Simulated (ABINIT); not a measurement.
The system is GaP.

```
Ga P
1.0
     3.84172    0.00000    0.00000
    -1.92086    3.32703    0.00000
     0.00000    0.00000    6.33293
Ga P
2 2
Direct
  0.33333 0.66667 0.00005
  0.66667 0.33333 0.50005
  0.33333 0.66667 0.37395
  0.66667 0.33333 0.87395
```

Measurements of this composition are mostly on another form, of space group No. 216.

Program: ABINIT 10.8.3 (patched build). Alike in all runs: no spin polarisation; cell as given; cutoff (eV) 544; smearing fermi-dirac 0.05 eV.

Question: Order these runs on this cell by their pressure, lowest first.
A. level revPBE; potentials or basis JTH PAW PBE v2.0; k mesh 8 × 8 × 4; mesh quality not flagged
B. level LDA; potentials or basis JTH PAW LDA v2.0; k mesh 5 × 5 × 2; mesh quality coarse
C. level PBE; potentials or basis JTH PAW PBE v2.0; k mesh 10 × 10 × 5; mesh quality not flagged
D. level PBEsol; potentials or basis JTH PAW PBE v2.0; k mesh 3 × 3 × 2; mesh quality coarse

Answer: B (-2.8 GPa), D (0.4 GPa), C (2.5 GPa), A (4.1 GPa).

Caveats: some runs use coarse meshes; an odd mesh through Γ misses points on the zone boundary, where band edges often lie (some runs); the PAW data sets were made with another functional, which shifts forces and pressure a little (some runs).

Wall-clock times with 4 atoms in the input: LDA single point, 18 s; PBEsol single point, 21 s; PBE single point, 75 s; revPBE band structure, 1.9 min. They ran on one thread of Arm Neoverse V1. Launch command: `abinit run.abi > log 2>&1`. This isn't a like-for-like benchmark. The hosts were shared, so the times are rough.
